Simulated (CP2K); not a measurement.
## GaN under changes of volume

One of the cells (11.215 Å³/atom); the others are scaled copies at fixed shape and fractional positions:

```
Ga N
1.0
     3.16554    0.00000    0.00000
     1.58277    2.74144    0.00000
     1.58277    0.91381    2.58465
Ga N
1 1
Direct
  0.00000 0.00000 0.00000
  0.25000 0.25000 0.25000
```

The cell is a database's computed one.

- Program: CP2K 2026.2
- Functional: PBE
- Potentials or basis: POTENTIAL_UZH Ga GTH-PBE-q13, N GTH-PBE-q5; TZVP-MOLOPT-PBE-GTH basis
- Density cutoff: 6123 eV
- k mesh: 10 × 10 × 10
- Occupations: fermi-dirac, width 0.05 eV
- Spin: no spin polarisation

```csv
volume (Å³/atom),energy over the lowest point (meV/atom),pressure (GPa),gap on the mesh (eV)
10.757,68.60,21.2,2.09
10.986,39.76,15.9,1.95
11.215,?,?,?
11.444,7.34,7.1,1.69
11.673,0.00,3.3,1.57
```

Question: What does the run at 11.215 Å³/atom give?

Answer: Energy over the lowest point 20.38 meV/atom; pressure 11.3 GPa; gap on the mesh 1.82 eV.

Worked out: A Birch-Murnaghan fit of order 2 (a polynomial in V^(-2/3)) to the other rows has its minimum at 11.82 Å³/atom, just outside them, with B0 = V·E''(V) = 200 GPa. It gives 19.95 meV/atom at 11.215 Å³/atom, against the run's 20.38, and -dE/dV = 11.6 GPa, against 11.3. A straight line through the other rows of the gap, of slope -6.36 eV per unit of ln V (its deformation potential), gives 1.82 eV, against the run's 1.82.

Energies are extrapolated to zero smearing.

Caveats: the basis of atomic orbitals isn't converged, which shifts pressures, moduli and gaps; the run breaks the cell's symmetry a little.

Spin-orbit coupling on Ga is left out.

Timing: 5 timed runs behind this (PBE single point; inputs of 2 atoms) needed 65 to 97 s of wall time each (median 78 s), on one thread of Arm Neoverse V2. Launch command: `OMP_NUM_THREADS=1 cp2k.psmp -i gan_eos.inp -o gan_eos.out`. The hosts were shared, so the times are rough.
